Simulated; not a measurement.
A sound run on YTl (Pm-3m), free moments from the typed start (DFT, PBE, PAW with the program's default frozen-core files, scalar-relativistic):

```yaml
crystal:
  lattice:
    - [3.751, 0.0, 0.0]
    - [0.0, 3.751, 0.0]
    - [0.0, 0.0, 3.751]
  atoms:
    - { symbol: "Y", position: [0.5, 0.5, 0.5], spin: 0.6 }
    - { symbol: Tl, position: [0.0, 0.0, 0.0] }
magnetization:
  spin_polarized: true
kpoints:
  mp_grid: { grid: [10, 10, 10] }
scf:
  occupations: { method: fermi_dirac, width: 0.05 }
  lower_state_search: "off"
hamiltonian:
  xc: pbe
  pseudopotentials: { kind: paw }
output:
  forces: true
  stress: true
  eigenvalues: true
  populations: true
  dos: { projected: true, de: 0.1, e_range: [-8, 5] }
  write_density: true
  write_potential: true
  elf: true
  volumetric_format: npy
```

It converged in 13 iterations. The moments died out: the run ends unmagnetised. Pressure 2.56 GPa.

The input is then changed, output keys apart:

```diff
+basis:
+  ecutwfc: "33.1 Ry"
```

Q: What happens?

A: Self-consistency was reached. Free energy -15293.5662 eV against -15293.5652 eV, cell moment 0.00 μB, pressure 2.56 GPa. The change did no harm here: the energy is that of the sound run to 1 meV per atom.
```
Engine: dft
Pseudopotentials: kind: paw
Pseudopotential: Y, paw, valence charge 11, recommended cutoff 420 eV (normal), Y.paw
Pseudopotential: Tl, paw, valence charge 13, recommended cutoff 420 eV (normal), Tl.paw
Functional definition: PBE
  parameter kappa = 0.804
  parameter beta = 0.06672455060314922
  exchange = pbe_x(kappa = kappa, mu = beta*pi^2/3)
  correlation = pbe_c(beta = beta)
Crystal: 2 atoms, lattice volume = 52.777 Å³
Basis set: ecut = 450.3484423711014 eV, 1189 PW (Γ), exchange–correlation on 54×54×54 points (8 copies of the dense FFT grid, shifted against one another)
Bands: 17, of which v1, the nominal top of the filled ones, is band 12 counted from 1 (11 counted from 0)
Symmetry: 48 space group operations
Space group: Pm-3m (ITA 221), of the structure as read, at distance tolerance 3.8e-5 Å
Magnetic group: BNS 221.92 (UNI 1594), of the structure as read, at distance tolerance 3.8e-5 Å
k-points: 56 of 1000
Non-local potential: Y, projectors of the file, l = 0: 3, l = 1: 2, l = 2: 2, l = 3: 1
Non-local potential: Tl, projectors of the file, l = 0: 2, l = 1: 2, l = 2: 2, l = 3: 1
PAW form: soft (Blöchl's): semilocal exchange-correlation on the pseudo side does not see the compensation charge
PAW one-centre angular grid: Y, 590 points (default); XC on 64 Gauss nodes
PAW one-centre angular grid: Tl, 590 points (default); XC on 64 Gauss nodes
Initial density: superposition of atomic densities (chi_scale 0.1, normalization cell)
Starting moments: Σ|m| = 0.6 μB on 1 of 2 sites
[...]
  E_smearing   = -0.012761  (= −TS)
  E_closure    = 0.000000  (closes the sum)
  Σ components = -15293.566192   (vs F -15293.566192, Δ=0.00e0)
--- Forces (eV/Å), atoms counted from 1 ---
  atom   1  Y      0.00000000    -0.00000000    -0.00000000
  atom   2  Tl    -0.00000000     0.00000000     0.00000000
  max |Σ_I F_I| component: 2.05e-29 eV/Å
--- Stress (GPa, compression-positive) ---
        2.560080       0.000000       0.000000
        0.000000       2.560080       0.000000
        0.000000       0.000000       2.560080
  P = ⅓ Tr σ = 2.5601 GPa (25.601 kbar)
--- Band table (eV; the first three rows and the last of 112) ---
  k-point 0 ↑: bands = ["-30.9424", "-10.8666", "-10.8666", "-10.8666", "0.3843", "0.3843", "0.6291", "0.6291", "0.6291", "3.1048", "11.9739", "11.9739", "15.2265", "15.2265", "15.2265", "15.6241", "15.6241"]
  k-point 1 ↑: bands = ["-30.9412", "-10.8888", "-10.8652", "-10.8652", "0.3884", "0.4114", "0.6238", "0.6238", "0.6312", "3.2312", "11.8199", "11.9859", "14.5080", "14.5080", "14.6539", "15.6134", "16.4533"]
  k-point 2 ↑: bands = ["-30.9379", "-10.9462", "-10.8616", "-10.8616", "0.3993", "0.4817", "0.6098", "0.6098", "0.6364", "3.6016", "11.0426", "12.0183", "13.7666", "13.7666", "14.3998", "15.5853", "17.5425"]
  k-point 55 ↓: bands = ["-30.9046", "-11.0331", "-11.0331", "-11.0331", "0.4889", "0.4889", "0.4889", "0.8599", "0.8599", "7.8303", "9.6042", "9.6042", "9.6042", "16.3682", "16.3682", "16.3682", "16.8146"]
--- Löwdin populations: 2 sites ---
  site symbol       q [e]    m [muB]
     0      Y     10.4581    -0.0000
     1     Tl     13.5035    -0.0000
  spilling = 0.001597 (of n_electrons = 24.000000)
```

Of two timed runs behind this (inputs of 2 atoms), the shorter took 11 s of wall time and the longer 12 s, on one thread of Arm Neoverse V2. Launch command: `dft run input.yaml --threads 1 --pin off --max-ram 3072MiB --backend cpu --events-out ev --progress --plain --runs-dir out`. The hosts were shared, and the program was a development build.
